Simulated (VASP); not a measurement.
# Os (Fm-3m) in VASP: a series of runs

The runs below take Os through density of states, core levels, equation of state, with r2SCAN, LDA+U, PBE+dDsC, PBE+TS-HI.

All numbers are computed with VASP 6.6.1; they aren't measurements. Logs are shortened: lines on timing, memory, paths and dates and some standing lists are left out, and cuts for length are marked.

### 1 Starting point

Symmetry: Fm-3m, No. 225, cubic system. The conventional cell has a = 3.890 Å, b = 3.890 Å, c = 3.890 Å, α = 90.00°, β = 90.00°, γ = 90.00°. Os (site symmetry m-3m) has 12 Os at 2.75 Å as nearest neighbours.

This isn't the form of Os at room conditions, which is hcp.

### 2 Density of states, r2SCAN

Input file INCAR:

```
PREC = Accurate
ENCUT = 520
EDIFF = 1E-7
ISMEAR = -5
SIGMA = 0.05
LREAL = F
LASPH = T
NELM = 60
ALGO = Normal
ISIF = 2
LWAVE = F
LCHARG = F
LMAXMIX = 4
METAGGA = R2SCAN
LMIXTAU = T
LORBIT = 11
NBANDS = 24
NEDOS = 1001
```

Input file Os.cif:

```cif
data_Os
_cell_length_a 3.89000000
_cell_length_b 3.89000000
_cell_length_c 3.89000000
_cell_angle_alpha 90.00000000
_cell_angle_beta 90.00000000
_cell_angle_gamma 90.00000000
_space_group_name_H-M_alt 'Fm-3m'
_space_group_name_Hall '-F 4 2 3'
_space_group_IT_number 225
loop_
_space_group_symop_operation_xyz
'x,y,z'
'-x,-y,-z'
'-y,x,z'
'y,-x,-z'
'-x,-y,z'
'x,y,-z'
'y,-x,z'
'-y,x,-z'
'x,-y,-z'
'-x,y,z'
'-y,-x,-z'
'y,x,z'
'-x,y,-z'
'x,-y,z'
'y,x,-z'
'-y,-x,z'
'z,x,y'
'-z,-x,-y'
'z,-y,x'
'-z,y,-x'
'z,-x,-y'
'-z,x,y'
'z,y,-x'
'-z,-y,x'
'-z,x,-y'
'z,-x,y'
'-z,-y,-x'
'z,y,x'
'-z,-x,y'
'z,x,-y'
'-z,y,x'
'z,-y,-x'
'y,z,x'
'-y,-z,-x'
'x,z,-y'
'-x,-z,y'
'-y,z,-x'
'y,-z,x'
'-x,z,y'
'x,-z,-y'
'-y,-z,x'
'y,z,-x'
'-x,-z,-y'
'x,z,y'
'y,-z,-x'
'-y,z,x'
'x,-z,y'
'-x,z,-y'
'x,y+1/2,z+1/2'
'-x,-y+1/2,-z+1/2'
'-y,x+1/2,z+1/2'
[... 62 lines left out ...]
'-z+1/2,-x,-y+1/2'
'z+1/2,-y,x+1/2'
'-z+1/2,y,-x+1/2'
'z+1/2,-x,-y+1/2'
'-z+1/2,x,y+1/2'
'z+1/2,y,-x+1/2'
'-z+1/2,-y,x+1/2'
'-z+1/2,x,-y+1/2'
'z+1/2,-x,y+1/2'
'-z+1/2,-y,-x+1/2'
'z+1/2,y,x+1/2'
'-z+1/2,-x,y+1/2'
'z+1/2,x,-y+1/2'
'-z+1/2,y,x+1/2'
'z+1/2,-y,-x+1/2'
'y+1/2,z,x+1/2'
'-y+1/2,-z,-x+1/2'
'x+1/2,z,-y+1/2'
'-x+1/2,-z,y+1/2'
'-y+1/2,z,-x+1/2'
'y+1/2,-z,x+1/2'
'-x+1/2,z,y+1/2'
'x+1/2,-z,-y+1/2'
'-y+1/2,-z,x+1/2'
'y+1/2,z,-x+1/2'
'-x+1/2,-z,-y+1/2'
'x+1/2,z,y+1/2'
'y+1/2,-z,-x+1/2'
'-y+1/2,z,x+1/2'
'x+1/2,-z,y+1/2'
'-x+1/2,z,-y+1/2'
'x+1/2,y+1/2,z'
'-x+1/2,-y+1/2,-z'
'-y+1/2,x+1/2,z'
'y+1/2,-x+1/2,-z'
'-x+1/2,-y+1/2,z'
'x+1/2,y+1/2,-z'
'y+1/2,-x+1/2,z'
'-y+1/2,x+1/2,-z'
'x+1/2,-y+1/2,-z'
'-x+1/2,y+1/2,z'
'-y+1/2,-x+1/2,-z'
'y+1/2,x+1/2,z'
'-x+1/2,y+1/2,-z'
'x+1/2,-y+1/2,z'
'y+1/2,x+1/2,-z'
'-y+1/2,-x+1/2,z'
'z+1/2,x+1/2,y'
'-z+1/2,-x+1/2,-y'
'z+1/2,-y+1/2,x'
'-z+1/2,y+1/2,-x'
'z+1/2,-x+1/2,-y'
'-z+1/2,x+1/2,y'
'z+1/2,y+1/2,-x'
'-z+1/2,-y+1/2,x'
'-z+1/2,x+1/2,-y'
'z+1/2,-x+1/2,y'
'-z+1/2,-y+1/2,-x'
'z+1/2,y+1/2,x'
'-z+1/2,-x+1/2,y'
'z+1/2,x+1/2,-y'
'-z+1/2,y+1/2,x'
'z+1/2,-y+1/2,-x'
'y+1/2,z+1/2,x'
'-y+1/2,-z+1/2,-x'
'x+1/2,z+1/2,-y'
'-x+1/2,-z+1/2,y'
'-y+1/2,z+1/2,-x'
'y+1/2,-z+1/2,x'
'-x+1/2,z+1/2,y'
'x+1/2,-z+1/2,-y'
'-y+1/2,-z+1/2,x'
'y+1/2,z+1/2,-x'
'-x+1/2,-z+1/2,-y'
'x+1/2,z+1/2,y'
'y+1/2,-z+1/2,-x'
'-y+1/2,z+1/2,x'
'x+1/2,-z+1/2,y'
'-x+1/2,z+1/2,-y'
loop_
_atom_site_label
_atom_site_type_symbol
_atom_site_symmetry_multiplicity
_atom_site_Wyckoff_symbol
_atom_site_fract_x
_atom_site_fract_y
_atom_site_fract_z
_atom_site_occupancy
Os1 Os 4 a 0.0000000000 0.0000000000 0.0000000000 1
```

Input file KPOINTS:

```
regular mesh
0
Gamma
  7 7 7
```

Input file POSCAR:

```
Os
 1.0000000000000000
     3.8900000000000001    0.0000000000000000    0.0000000000000000
     0.0000000000000000    3.8900000000000001    0.0000000000000000
     0.0000000000000000    0.0000000000000000    3.8900000000000001
 Os 
   4
Cartesian
  0.0000000000000000  0.0000000000000000  0.0000000000000000
  0.0000000000000000  1.9450000000000001  1.9450000000000001
  1.9450000000000001  0.0000000000000000  1.9450000000000001
  1.9450000000000001  1.9450000000000001  0.0000000000000000
```

Potentials or basis: VASP PAW PBE potentials, release 64 (Os).

Started as:

```sh
> ase convert -i cif -o vasp Os.cif POSCAR
> cat potpaw_PBE.64/Os/POTCAR > POTCAR
> mpirun -np 1 vasp_std > vasp.out
```

OUTCAR:

```text
PREC = Accurate
   ENCUT = 520
   EDIFF = 1E-7
   ISMEAR = -5
   LREAL = F
   LASPH = T
   NELM = 60
   ISIF = 2
   METAGGA = R2SCAN
   LORBIT = 11

 ion  position               nearest neighbor table
   1  0.000  0.000  0.000-   2 2.75   3 2.75   4 2.75   2 2.75   3 2.75   2 2.75   4 2.75   2 2.75
                             3 2.75   4 2.75   3 2.75   4 2.75
   2  0.000  0.500  0.500-   1 2.75   3 2.75   4 2.75   1 2.75   4 2.75   1 2.75   3 2.75   1 2.75
                             3 2.75   4 2.75   4 2.75   3 2.75
   3  0.500  0.000  0.500-   1 2.75   2 2.75   4 2.75   1 2.75   4 2.75   2 2.75   4 2.75   4 2.75
                             1 2.75   2 2.75   1 2.75   2 2.75
   4  0.500  0.500  0.000-   1 2.75   2 2.75   3 2.75   2 2.75   3 2.75   1 2.75   3 2.75   3 2.75
                             1 2.75   2 2.75   2 2.75   1 2.75

  LATTYP: Found a simple cubic cell.
 ALAT       =     3.8900000000

  Lattice vectors:

 A1 = (   3.8900000000,   0.0000000000,   0.0000000000)
 A2 = (   0.0000000000,   3.8900000000,   0.0000000000)
 A3 = (   0.0000000000,   0.0000000000,   3.8900000000)

Analysis of symmetry for initial positions (statically):
=====================================================================
 Subroutine PRICEL returns following result:

  LATTYP: Found a face centered cubic cell.
 ALAT       =     3.8900000000

  Lattice vectors:

 A1 = (   1.9450000000,  -1.9450000000,   0.0000000000)
 A2 = (   1.9450000000,   0.0000000000,   1.9450000000)
 A3 = (   0.0000000000,  -1.9450000000,   1.9450000000)

   4 primitive cells build up your supercell.

 Routine SETGRP: Setting up the symmetry group for a
 simple cubic supercell.

 Subroutine GETGRP returns: Found 48 space group operations
 (whereof 48 operations were pure point group operations)
 out of a pool of 48 trial point group operations.

The static configuration has the point symmetry O_h .

Analysis of symmetry for dynamics (positions and initial velocities):
=====================================================================
 Subroutine PRICEL returns following result:

  LATTYP: Found a face centered cubic cell.
 ALAT       =     3.8900000000

  Lattice vectors:

 A1 = (   1.9450000000,  -1.9450000000,   0.0000000000)
 A2 = (   1.9450000000,   0.0000000000,   1.9450000000)
 A3 = (   0.0000000000,  -1.9450000000,   1.9450000000)

   4 primitive cells build up your supercell.

 Routine SETGRP: Setting up the symmetry group for a
 simple cubic supercell.

 Subroutine GETGRP returns: Found 48 space group operations
 (whereof 48 operations were pure point group operations)
 out of a pool of 48 trial point group operations.

The dynamic configuration has the point symmetry O_h .

 Subroutine INISYM returns: Found 48 space group operations
 (whereof 48 operations are pure point group operations),
 and found     4 'primitive' translations

----------------------------------------------------------------------------------------

                                     Primitive cell

  volume of cell :      14.7160

[... 45 lines left out ...]
  0.000000  0.000000  0.000000      1.000000
  0.142857  0.000000  0.000000      6.000000
  0.285714  0.000000  0.000000      6.000000
  0.428571  0.000000  0.000000      6.000000
  0.142857  0.142857  0.000000     12.000000
  0.285714  0.142857  0.000000     24.000000
[... 12 lines left out ...]
  0.428571  0.428571  0.285714     24.000000
  0.428571  0.428571  0.428571      8.000000
   k-points           NKPTS =     20   k-points in BZ     NKDIM =     20   number of bands    NBANDS=     24
   number of dos      NEDOS =   1001   number of ions     NIONS =      4
   total plane-waves  NPLWV =  27000
   dimension x,y,z NGX =    30 NGY =   30 NGZ =   30
   dimension x,y,z NGXF=    60 NGYF=   60 NGZF=   60
   ions per type =               4
   NGX,Y,Z   is equivalent  to a cutoff of  12.82, 12.82, 12.82 a.u.
   NGXF,Y,Z  is equivalent  to a cutoff of  25.64, 25.64, 25.64 a.u.
 SYSTEM =  unknown system
   PREC   = accura    normal or accurate (medium, high low for compatibility)
   ISTART =      0    job   : 0-new  1-cont  2-samecut
   ICHARG =      2    charge: 1-file 2-atom 10-const
   ISPIN  =      1    spin polarized calculation?
   LNONCOLLINEAR =      F non collinear calculations
   LSORBIT =      F    spin-orbit coupling
   LASPH  =      T    aspherical Exc in radial PAW
   ENCUT  =  520.0 eV  38.22 Ry    6.18 a.u.   7.23  7.23  7.23*2*pi/ulx,y,z
   NELM   =     60;   NELMIN=  2; NELMDL= -5     # of ELM steps
   EDIFF  = 0.1E-06   stopping-criterion for ELM
   LREAL  =      F    real-space projection
   EDIFFG = 0.1E-05   stopping-criterion for IOM
   NSW    =      0    number of steps for IOM
   IBRION =     -1    ionic relax: 0-MD 1-quasi-New 2-CG
   NFREE  =      0    steps in history (QN), initial steepest desc. (CG)
   ISIF   =      2    stress and relaxation
   ISYM   =      2    0-nonsym 1-usesym 2-fastsym
   POTIM  = 0.5000    time-step for ionic-motion
   TEBEG  =    0.0;   TEEND  =   0.0 temperature during run
   PSTRESS=    0.0 pullay stress
   NELECT =      32.0000    total number of electrons
   NUPDOWN=      -1.0000    fix difference up-down
   EMIN   =  10.00;   EMAX   =-10.00  energy-range for DOS
   EFERMI =   0.00;   METHOD = LEGACY
   ISMEAR =    -5;   SIGMA  =   0.05  broadening in eV -4-tet -1-fermi 0-gaus
   EFERMI_NEDOS =   21; number of points for ismear=-14 and -15
   IALGO  =     38    algorithm
   IMIX   =      4    mixing-type and parameters
     AMIX     =   0.40;   BMIX     =  1.00
     AMIX_MAG =   1.60;   BMIX_MAG =  1.00
  volume/ion in A,a.u.               =      14.72        99.31
  Fermi-wavevector in a.u.,A,eV,Ry     =   1.336109  2.524880 24.288947  1.785187
  Thomas-Fermi vector in A             =   2.464761
   LORBIT       =     11    0 simple, 1 ext, 2 COOP (PROOUT), +10 PAW based schemes
   METAGGA = R2SCAN    functional components
   LHFCALC =     F    Hartree Fock is set to
   AEXX    =    0.0000 exact exchange contribution
   IVDW    =     0    specifies the selected vdW correction
   LEPSILON=     F    determine dielectric tensor
   LRPA    =     F    only Hartree local field effects (RPA)
 non-spin polarized calculation
 Fermi weights with tetrahedron method with Bloechl corrections
  energy-cutoff  :      520.00
  volume of cell :       58.86
 maximum number of plane-waves:      1595
 NGX is ok and might be reduce to    30
   NGX = 15   NGY = 15   NGZ = 15

 number of electron      32.0000005 magnetization

 Free energy of the ion-electron system (eV)
  ---------------------------------------------------
  ext. energy  EPLUGINS =         0.00000000
  ---------------------------------------------------
  free energy    TOTEN  =      -211.27961118 eV

  energy without entropy =     -211.27961118  energy(sigma->0) =     -211.27961118

 E-fermi :   8.3787     XC(G=0): -15.0544

 val. band max:        8.4969839986   @ k =   0.1429   0.0000   0.0000
 cond. band min:       8.2681489199   @ k =   0.4286   0.0000   0.0000
 fundamental gap:     -0.2288350787
 Fermi energy:         8.3786551625

 k-point     1 :       0.0000    0.0000    0.0000
  band No.  band energies     occupation
      1      -2.4544      2.00000
      2       0.9944      2.00000
      3       0.9944      2.00000
      4       0.9944      2.00000
      5       1.6868      2.00000
      6       1.6868      2.00000
[... 529 lines left out ...]
     23      11.3872      0.00000
     24      11.3872      0.00000

------------------------ aborting loop because EDIFF is reached ----------------------------------------

  FORCE on cell =-STRESS in cart. coord.  units (eV):
  Direction    XX          YY          ZZ          XY          YZ          ZX
  --------------------------------------------------------------------------------------
  -------------------------------------------------------------------------------------
  Total       -6.0312789     -6.0312789     -6.0312789      0.0000000     -0.0000000      0.0000000
  in kB     -164.1614527   -164.1614527   -164.1614527      0.0000000     -0.0000000      0.0000000
  external PRESSURE =    -164.1614527 kB  Pullay stress =       0.0000000 kB

 VOLUME and BASIS-vectors are now :
 -----------------------------------------------------------------------------
  energy-cutoff  :      520.00
  volume of cell :       58.86
      direct lattice vectors                 reciprocal lattice vectors
     3.890000000  0.000000000  0.000000000     0.257069409  0.000000000  0.000000000
     0.000000000  3.890000000  0.000000000     0.000000000  0.257069409  0.000000000
     0.000000000  0.000000000  3.890000000     0.000000000  0.000000000  0.257069409

 POSITION                                       TOTAL-FORCE (eV/Angst)
 -----------------------------------------------------------------------------------
      0.00000      0.00000      0.00000         0.000000      0.000000      0.000000
      0.00000      1.94500      1.94500        -0.000000     -0.000000     -0.000000
      1.94500      0.00000      1.94500         0.000000     -0.000000      0.000000
      1.94500      1.94500      0.00000        -0.000000     -0.000000     -0.000000
 -----------------------------------------------------------------------------------
    total drift:                                0.000000      0.000000     -0.000000

  FREE ENERGIE OF THE ION-ELECTRON SYSTEM (eV)
  ---------------------------------------------------
  free  energy   TOTEN  =      -211.2796111825 eV

  energy  without entropy=     -211.2796111825  energy(sigma->0) =     -211.27961118

 total charge

# of ion       s       p       d       tot
------------------------------------------
    1        0.634   0.714   5.973   7.321
    2        0.634   0.714   5.973   7.321
    3        0.634   0.714   5.973   7.321
    4        0.634   0.714   5.973   7.321
--------------------------------------------------
tot          2.535   2.855  23.893  29.283
```

Run time: 53 s. Hardware: 1 thread of Intel Xeon 6975P-C (Granite Rapids), shared host; peak memory 0.18 GiB.

What came out:

| Property | Result |
| --- | --- |
| Free energy | -211.2796 eV |
| Pressure | -16.4 GPa |
| Band gap on the k mesh | none (metal or under the smearing width) |
| Valence electrons inside the program's atomic spheres | Os 7.32 |

Levels at points of the mesh, in eV from the Fermi level:
| k point | band 12 | band 13 | band 14 | band 15 | band 16 | band 17 | band 18 | band 19 | band 20 | band 21 |
| --- | --- | --- | --- | --- | --- | --- | --- | --- | --- | --- |
| (0.00, 0.00, 0.00) | 0.02 | 2.28 | 2.28 | 2.28 | 2.31 | 2.31 | 2.31 | 3.02 | 3.02 | 3.02 |

States per cell in windows of 1 eV (zero at the Fermi level; states under -8 eV left out):
```tsv
from (eV)	total	Os1_d	Os2_d	Os3_d	Os4_d	Os1_p	Os2_p
-8.0	1.50	0.15	0.15	0.15	0.15	0.03	0.03
-7.0	4.05	0.65	0.65	0.65	0.65	0.07	0.07
-6.0	3.78	0.73	0.73	0.73	0.73	0.07	0.07
-5.0	3.81	0.76	0.76	0.76	0.76	0.09	0.09
-4.0	4.92	0.97	0.97	0.97	0.97	0.13	0.13
-3.0	5.29	1.08	1.08	1.08	1.08	0.13	0.13
-2.0	4.10	0.83	0.83	0.83	0.83	0.11	0.11
-1.0	3.63	0.79	0.79	0.79	0.79	0.06	0.06
0.0	3.14	0.70	0.70	0.70	0.70	0.04	0.04
1.0	3.95	0.93	0.93	0.93	0.93	0.02	0.02
2.0	3.62	0.85	0.85	0.85	0.85	0.03	0.03
3.0	1.27	0.24	0.24	0.24	0.24	0.05	0.05
4.0	0.95	0.15	0.15	0.15	0.15	0.05	0.05
5.0	1.23	0.16	0.16	0.16	0.16	0.08	0.08
6.0	1.01	0.11	0.11	0.11	0.11	0.07	0.07
7.0	0.72	0.07	0.07	0.07	0.07	0.05	0.05
```

Caveat: so large a pressure means that the cell lies far from this level's equilibrium, or that cutoff or potentials fall short; the potentials were made for another functional, which shifts forces and pressure; tetrahedron occupations give inexact forces and stress in metals.

[end of part 1 of 2]
